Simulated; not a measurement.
# A series in volume scale on HgSe

All results are calculated. Periodic Kohn-Sham DFT of a crystal at fixed atoms, scaled to volume_scale times the given cell; pressure positive in compression, energy less spherical unpolarised free atoms, largest_vzz the field gradient of largest size among the nuclei.

The cell before it is scaled or strained (space group Fm-3m, No. 225):
```
cell vectors (Å)
   0.0000     2.9046     2.9046
   2.9046     0.0000     2.9046
   2.9046     2.9046     0.0000
atoms (fractions of the cell vectors)
Hg  0.00000  0.00000  0.00000
Se  0.50000  0.50000  0.50000
```

Settings of every row: method frozen-core PAW; functional PBEsol; relativity scalar; k mesh 10x10x10; filling fermi-dirac; smearing width 0.03 eV; wave cutoff 420 eV; paw set soft_2.

Atom start moment: 0 on all atoms.

Limits: PAW files made with PBE; no spin-orbit coupling on heavy atoms; the cell comes from a prototype or a list of computed structures and needn't be the stable phase.

```
row  volume scale  V (Å³/atom)  pressure (GPa)
  1          0.96       23.525          -2.278
  2          0.98       24.015          -3.441
  3             1       24.506          -4.453
  4          1.02       24.995               ?
  5          1.04       25.485          -6.094
```

Question: what pressure should row 4 give?

Worked fit of pressure. Take u = (V_r/V)^(2/3) − 1 with V_r = 24.261 Å³ an atom, which is twice the finite (Eulerian) strain; such expansions in the strain, on which the Birch-Murnaghan equation of state is built, carry the rest volume and the bulk modulus. The shown rows have u = 0.02075, 0.00682, -0.00668, -0.03228. Least squares give pressure = −3.9651 + 75.266 × u + 288.97 × u² GPa; a straight line predicts inner rows, each left out in turn, worse (root mean square 0.13 against 0.0053 GPa). The rows lie off it by 0.001, -0.003, 0.002, 0.000. The withheld row has u = -0.01967, so the fit gives −3.9651 + 75.266 × (-0.01967) + 288.97 × (-0.01967)² = -5.334 GPa.

The calculation gave -5.332 GPa. The fit lies 0.002 GPa (0.052 % of the column's range) below it; its largest miss of a shown row is 0.003 GPa.

Run times: 5 timed runs behind this (inputs of 2 atoms) took 7.1 to 22 s of wall time each (median 7.2 s), on one thread (processor not recorded). The program was a development build.
